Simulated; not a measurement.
# YHg: do energies and stresses tell the same story?

Method: DFT PBE, scalar-relativistic, plane waves, PAW.

Cutoff 420 eV; k points 12×12×12 on the computed 2-atom cell (Γ-centred); Gaussian smearing, width 0.10 eV; no spin polarisation.

Relaxed cell: Pm-3m, a = 3.727 Å, b = 3.727 Å, c = 3.727 Å, α = 90.00°, β = 90.00°, γ = 90.00°, 2 atoms in the primitive cell. Whether it is the stable form of this composition wasn't checked.

Energies at zero smearing and pressures from the stress tensor, at volumes with shape and atoms relaxed:
| V (Å³/atom) | E − E(first) (meV/atom) | P (GPa) |
| --- | --- | --- |
| 22.786 | 0.00 | 11.11 |
| 23.563 | -45.24 | 7.62 |
| 24.340 | -74.88 | 4.65 |
| 25.117 | -91.22 | 2.13 |
| 25.894 | -96.24 | -0.01 |
| 26.670 | -91.69 | -1.81 |
| 27.447 | -79.05 | -3.34 |
| 28.483 | -51.81 | -5.01 |

**Question.** Check P = −dE/dV between neighbouring volumes, and get the bulk modulus from the pressures alone.

**Answer.** With 1 eV/Å³ = 160.2 GPa:
```json
{"middle V (Å³/atom)": "23.175", "−ΔE/ΔV (GPa)": "9.330", "mean P (GPa)": "9.364"}
{"middle V (Å³/atom)": "23.952", "−ΔE/ΔV (GPa)": "6.114", "mean P (GPa)": "6.137"}
{"middle V (Å³/atom)": "24.728", "−ΔE/ΔV (GPa)": "3.370", "mean P (GPa)": "3.393"}
{"middle V (Å³/atom)": "25.505", "−ΔE/ΔV (GPa)": "1.036", "mean P (GPa)": "1.064"}
{"middle V (Å³/atom)": "26.282", "−ΔE/ΔV (GPa)": "-0.940", "mean P (GPa)": "-0.910"}
{"middle V (Å³/atom)": "27.059", "−ΔE/ΔV (GPa)": "-2.607", "mean P (GPa)": "-2.578"}
{"middle V (Å³/atom)": "27.965", "−ΔE/ΔV (GPa)": "-4.214", "mean P (GPa)": "-4.175"}
```

The two differ by 0.04 GPa at most. The mean of two end pressures misses the average over a step by about ΔV² P″/12, up to 0.05 GPa here; with that taken off 0.02 GPa remains. Around V = 25.894 Å³/atom, the two neighbours give B = −V ΔP/ΔV = 25.894 × 3.95 / 1.554 = 65.8 GPa, against B0 = 65.5 GPa from the Birch–Murnaghan fit of the energies.

Spin–orbit coupling is left out, which can shift energies with elements as heavy as these.

Wall-clock times with 2 atoms in the input, where recorded: PBE single point (8 runs), 3.2 to 21 s each on one thread (processor not recorded); PBE cell relaxation, 12 s on one thread of Intel Xeon 6975P-C (Granite Rapids). Each time covers all that its run computed. Some hosts were shared with other jobs. The program was a development build.
